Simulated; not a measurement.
Energy ranking of LaIr₂ structures

Computed with an electronic-structure code, DFT PBE, scalar-relativistic, plane waves, PAW. All cells share a 420 eV cutoff and Γ-centred k meshes spaced at most about 0.3 Å⁻¹ (about 0.25 or finer for metals, 2π included). No spin polarisation.

Formation energies are uncorrected and refer to the elements' standard structures at the same level.

Temperature and zero-point effects are left out. Only the structures computed here compete, so a lower one can exist. Spin–orbit coupling, which can matter for Ir, is left out.

Invented guesses and database cells were relaxed alike, and ends that match in structure were merged. ΔE counts from the first row. Coordination counts all near atoms (those within 1.25 times the shortest distance at each site; a plus sign parts nearer from farther groups). The ends were matched against large subsets of the Crystallography Open Database and the Materials Project, so a missing match doesn't prove that a structure is unreported.

```json
{"#": "1", "reached from": "a Materials Project cell", "type and space group": "cubic Laves (C15), Fd-3m (No. 227)", "atoms": "6", "Å³/atom": "19.3", "coordination": "La 16, Ir 6+6", "ΔE (meV/atom)": "0", "gap on mesh (eV)": "0.00", "in databases": "Materials Project, matches COD"}
{"#": "2", "reached from": "GdGa2 type (P6/mmm)", "type and space group": "AlB2, P6/mmm (No. 191)", "atoms": "3", "Å³/atom": "22.9", "coordination": "La 12, Ir 3", "ΔE (meV/atom)": "179", "gap on mesh (eV)": "0.00", "in databases": "no match"}
{"#": "3", "reached from": "PIr2 type (Fm-3m)", "type and space group": "fluorite, Fm-3m (No. 225)", "atoms": "3", "Å³/atom": "22.9", "coordination": "La 8, Ir 4+6", "ΔE (meV/atom)": "1332", "gap on mesh (eV)": "0.00", "in databases": "no match"}
```

The lowest: Space group Fd-3m (No. 227), cubic, a = 7.739 Å. La has 12 Ir at 3.21 Å and 4 La at 3.35 Å; around Ir lie 6 Ir at 2.74 Å and 6 La at 3.21 Å. Its energy over the elements is −0.70 eV/atom. It is a structure that the Crystallography Open Database (COD) lists.

```cif
data_structure
_symmetry_space_group_name_H-M 'Fd-3m:1'
_symmetry_Int_Tables_number 227
_cell_length_a 7.7386
_cell_length_b 7.7386
_cell_length_c 7.7386
_cell_angle_alpha 90.000
_cell_angle_beta 90.000
_cell_angle_gamma 90.000
_cell_volume 463.43
loop_
_atom_site_label
_atom_site_type_symbol
_atom_site_symmetry_multiplicity
_atom_site_Wyckoff_symbol
_atom_site_fract_x
_atom_site_fract_y
_atom_site_fract_z
_atom_site_occupancy
La1 La 8 b 0.00000 0.00000 0.50000 1
Ir1 Ir 16 c 0.12500 0.12500 0.12500 1
```

The second: Space group P6/mmm (No. 191), hexagonal, a = 4.315 Å, c = 4.253 Å. La is surrounded by 12 Ir at 3.28 Å and 8 La at 4.25–4.32 Å; Ir has 3 Ir at 2.49 Å and 6 La at 3.28 Å. Counting all near atoms, the first has La 16, Ir 6+6 and the second has La 12, Ir 3. Cells relaxed within their symmetry can be saddle points.

```
CELL_PARAMETERS angstrom
4.31538 0.00000 0.00000
-2.15769 3.73723 0.00000
0.00000 0.00000 4.25324
ATOMIC_POSITIONS crystal
La 0.00000 0.00000 0.00000
Ir 0.33333 0.66667 0.50000
Ir 0.66667 0.33333 0.50000
```

Some types were kept out of the candidates beforehand, so the set may lack a known form.
